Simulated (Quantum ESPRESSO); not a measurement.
**SiO2 under changes of volume**

One of the cells (15.074 Å³/atom); the others are scaled copies at fixed shape and fractional positions:

```
Si O
1.0
     8.27706    0.00000    0.00000
     0.00000    4.40434    2.48102
     0.00000   -4.40434    2.48102
Si O
4 8
Direct
  0.06267 0.65976 0.33133
  0.56267 0.33133 0.65976
  0.43733 0.65976 0.33133
  0.93733 0.33133 0.65976
  0.95668 0.96807 0.53467
  0.50000 0.39658 0.39658
  0.04332 0.53467 0.96807
  0.75000 0.42639 0.73877
  0.45668 0.53467 0.96807
  0.25000 0.73877 0.42639
  0.54332 0.96807 0.53467
  0.00000 0.39658 0.39658
```

The cell comes from a database or a generator and needn't be the stable form of this composition.

```yaml
Program: Quantum ESPRESSO 7.5
Functional: PBE
Potentials_or_basis: SSSP 1.3 efficiency PBE
Cutoff: 748 eV
Density_cutoff: 5987 eV
k_mesh: 4 × 6 × 6
Occupations: fermi-dirac, width 0.05 eV
Spin: no spin polarisation
```

```csv
volume (Å³/atom),energy over the lowest point (meV/atom),pressure (GPa),gap on the mesh (eV),largest force (eV/Å)
14.170,67.51,17.0,6.10,1.094
14.471,?,?,?,?
14.773,19.42,8.5,5.91,0.545
15.074,6.62,4.8,5.80,0.303
15.376,0.35,1.5,5.69,0.082
15.677,0.00,-1.5,5.58,0.127
15.979,5.02,-4.2,5.45,0.316
```

Question: What does the run at 14.471 Å³/atom give?

Answer: Energy over the lowest point 39.47 meV/atom; pressure 12.5 GPa; gap on the mesh 6.01 eV; largest force 0.808 eV/Å.

Worked out: A Birch-Murnaghan fit of order 3 (a polynomial in V^(-2/3)) to the other rows has its minimum at 15.54 Å³/atom with B0 = V·E''(V) = 153 GPa and B' = 4.1 at fixed shape and positions, which overstates the stiffness. It gives 39.50 meV/atom at 14.471 Å³/atom, against the run's 39.47, and -dE/dV = 12.7 GPa, against 12.5. A parabola through the other rows of the gap, of slope -4.6 eV per unit of ln V (its deformation potential) there, gives 6.01 eV, against the run's 6.01.

Energies are extrapolated to zero smearing.

Caveats: forces of over 1 eV/Å show positions far from the minimum, so gaps and moduli don't describe the material at rest (some runs).

A mesh can miss the band edges.

Time and hardware: 7 timed runs behind this (PBE single point; inputs of 12 atoms) took 75 to 94 s of wall time each (median 89 s), on 2 MPI ranks of AMD EPYC 9R45 (Zen 5). Launch command: `OMP_NUM_THREADS=1 mpirun -n 2 pw.x -nk 2 -in pw.in > pw.out`. The hosts were shared with other jobs, which can slow a run.
